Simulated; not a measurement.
# CdTe, space group P6_3mc: a convergence test of the k-point mesh

Computed with the Python package of the program (0.2.0).

Input file `POSCAR_cdte`:
```text
CdTe
1.0
   4.63326715    0.00000000    0.00000000
  -2.31663358    4.01252706    0.00000000
   0.00000000    0.00000000    7.60243218
Cd Te
2 2
Direct
   0.33333333    0.66666667    0.00036456
   0.66666667    0.33333333    0.50036456
   0.33333333    0.66666667    0.37463544
   0.66666667    0.33333333    0.87463544
```

Notebook, run cell by cell (the value of a cell's last expression is shown):

In [1]:
```python
import dft as az
from ase.io import read
from tabulate import tabulate
```

In [2]:
```python
atoms = read('POSCAR_cdte', format='vasp')
system = az.Crystal.from_ase(atoms)
```

In [3]:
```python
system.resolved().tree()['lattice']
```
Out [3]:
```text
((4.63326715, 0.0, 0.0), (-2.31663358, 4.01252706, 0.0), (0.0, 0.0, 7.60243218))
```

In [4]:
```python
job = (
    system.calculation()
    .occupations('fixed')
    .basis(35 * az.Ry)
    .functional('PBE')
)

rows = []
for value in [(2, 2, 1), (3, 3, 2), (4, 4, 2), (5, 5, 3), (6, 6, 3), (7, 7, 4)]:
    data = job.kpoints(*value).run().report
    rows.append((value, data['free_energy_ev'] / len(data['lattice']['sites']), data['n_iterations'], data['n_kpoints']))
```

In [5]:
```python
print(tabulate(rows, headers=['mesh', 'F/atom (eV)', 'iterations', 'k-points'], floatfmt='.4f', tablefmt='plain'))
```
```text
mesh         F/atom (eV)    iterations    k-points
(2, 2, 1)     -7617.3872             8           2
(3, 3, 2)     -7617.6042             7           6
(4, 4, 2)     -7617.6491             7           8
(5, 5, 3)     -7617.6594             7          10
(6, 6, 3)     -7617.6624             7          14
(7, 7, 4)     -7617.6639             7          24
```

In [6]:
```python
# differences from the last row
for row in rows[:-1]:
    shift = 1000 * (row[1] - rows[-1][1])
    print(f'{row[0]}: {shift:+.2f} meV/atom' + ('  (within 5 meV)' if abs(shift) < 5 else ''))
```
```text
(2, 2, 1): +276.73 meV/atom
(3, 3, 2): +59.76 meV/atom
(4, 4, 2): +14.81 meV/atom
(5, 5, 3): +4.50 meV/atom  (within 5 meV)
(6, 6, 3): +1.58 meV/atom  (within 5 meV)
```

From 5×5×3 on it stays within 5 meV an atom of the value at 7×7×4; the first row (2×2×1) is off by 276.7 meV and the last but one by 1.58 meV.

Reading the output:
- This cell is a computed structure, which may not be the phase found in nature.
- Shifts are counted from the finest mesh, which is itself no proven limit.
- Run time: 19 s on 1 thread of Intel(R) Xeon(R) Platinum 8488C (Sapphire Rapids), on a shared host, peak memory 0.56 GiB.

(Lines on the test bed's own set-up are left out of the output.)
